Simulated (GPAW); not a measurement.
**SiO2: band structure with PBE**

Crystal: SiO2.

```xyz
6
Lattice="4.2332 0.0000 0.0000 0.0000 4.2332 0.0000 0.0000 0.0000 2.6935" Properties=species:S:1:pos:R:3 pbc="T T T"
Si    0.0000    0.0000    0.0000
Si    2.1166    2.1166    1.3467
O     3.4155    0.8177    1.3467
O     1.2989    1.2989    0.0000
O     0.8177    3.4155    1.3467
O     2.9343    2.9343    0.0000
```

The cell comes from a database or a generator and needn't be the stable form of this composition.

```
Program             : GPAW 26.7.0
Task                : band structure
Functional          : PBE
Potentials or basis : GPAW PAW data sets (gpaw-data 1.2.1)
Cutoff              : 800 eV
Basis               : pw
k mesh              : 5 × 5 × 8
Occupations         : fermi-dirac, width 0.05 eV
Spin                : no spin polarisation
Maxiter             : 150
Band path           : GXMGZRAZ,XR,MA
Band points         : 60
```

* Pressure: 3.6 GPa
* Largest force: 0.092 eV/Å
* Band gap on the k mesh: 5.07 eV, direct
* Band gap along the path: 5.07 eV, direct

Forces in eV/Å, atoms in the order of the input:
```
Si   0.000  0.000  0.000
Si   0.000  0.000  0.000
O   -0.065  0.065  0.000
O   -0.065 -0.065  0.000
O    0.065 -0.065  0.000
O    0.065  0.065  0.000
```

Stress tensor (GPa, compression positive):
```
3.29 0.00 0.00
0.00 3.29 0.00
0.00 0.00 4.21
```

Levels at the corners of the path, in eV from the valence-band top:
```csv
point,band 14,band 15,band 16,band 17,band 18,band 19
Γ,-0.82,-0.82,0.00,5.07,6.60,8.31
X,-2.60,-1.03,-1.03,7.33,7.33,8.90
M,-2.52,-2.17,-2.17,7.04,7.04,9.81
Γ,-0.82,-0.82,0.00,5.07,6.60,8.31
Z,-2.87,-2.56,-2.56,8.69,8.69,12.28
R,-2.20,-1.65,-1.65,8.46,8.46,9.51
A,-1.71,-1.46,-1.46,6.86,6.86,10.75
Z,-2.87,-2.56,-2.56,8.69,8.69,12.28
X,-2.60,-1.03,-1.03,7.33,7.33,8.90
R,-2.20,-1.65,-1.65,8.46,8.46,9.51
M,-2.52,-2.17,-2.17,7.04,7.04,9.81
A,-1.71,-1.46,-1.46,6.86,6.86,10.75
```

It took 92 s on 1 thread of Arm Neoverse V2, on a shared host, peak memory 0.4 GiB.

Expect the measured gap to be larger: semilocal functionals such as PBE lack the derivative discontinuity.
